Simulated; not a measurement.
**How much do the gradients of NbPO₅ depend on the method?**

Cell: a Materials Project structure (computed, not necessarily an observed phase), atoms as given.

Space group P4/nmm:1 (No. 129); a = 6.5132, c = 4.2134 Å.

```csv
site,Wyckoff,site symmetry,x,y,z
Nb,2c,4mm,0.5000,0.0000,0.2235
P,2b,-4m2,0.0000,0.0000,0.5000
O5,8i,.m.,0.0000,0.8065,0.7102
O7,2c,4mm,0.0000,0.5000,0.1996
```

One atom of each set is listed.

First run. The numbers come from a DFT calculation (PBE, plane waves and PAW, scalar-relativistic, 420 eV cutoff, Γ-centred 4×4×6 k-points, Fermi–Dirac smearing 0.02 eV).

```json
{"site": "Nb", "V_zz (10²¹ V/m²)": "1.14", "η": "0.00"}
{"site": "P", "V_zz (10²¹ V/m²)": "1.39", "η": "0.00"}
{"site": "O5", "V_zz (10²¹ V/m²)": "10.22", "η": "0.03"}
{"site": "O7", "V_zz (10²¹ V/m²)": "0.032", "η": "0.00"}
```

Second run. The same atoms and settings, except that the functional is r2SCAN and the cutoff is 500 eV.

Q: What does the second run give?

A: 

| site | V_zz | η | change of V_zz |
| --- | --- | --- | --- |
| Nb | 1.90 | 0.00 | +0.76 |
| P | 1.39 | 0.00 | 0.00 |
| O5 | 10.40 | 0.04 | +0.18 |
| O7 | 0.18 | 0.00 | +0.15 |

The largest change of V_zz is on Nb, from 1.14 to 1.90. In per cent, |V_zz| changes by +67 on Nb, 0 on P, +2 on O (all sites that start above 0.5).

Without spin–orbit coupling (the program notes it for Nb) the gradients can shift by some per cent, and by up to a factor of two, as the program warns.
For the first run: The largest force is 0.8 eV/Å, so the atoms aren't at the calculated equilibrium and relaxing them would move these values.
For the second run: At this cell the r2SCAN pressure is -8 GPa, so with r2SCAN the cell would shrink if it were relaxed. The entry's cell may itself be off. The largest force is 1.1 eV/Å, so the atoms aren't at the calculated equilibrium and relaxing them would move these values.

Of two timed runs behind this (inputs of 14 atoms), the shorter needed 32 s of wall time and the longer 44 s, on one thread of AMD EPYC 7R13 (Zen 3). Launch command: `dft run input.yaml --threads 1 --pin off --max-ram 2560MiB --backend cpu --events-out ev --progress --plain --runs-dir out`. The hosts were shared, and the program was a development build.
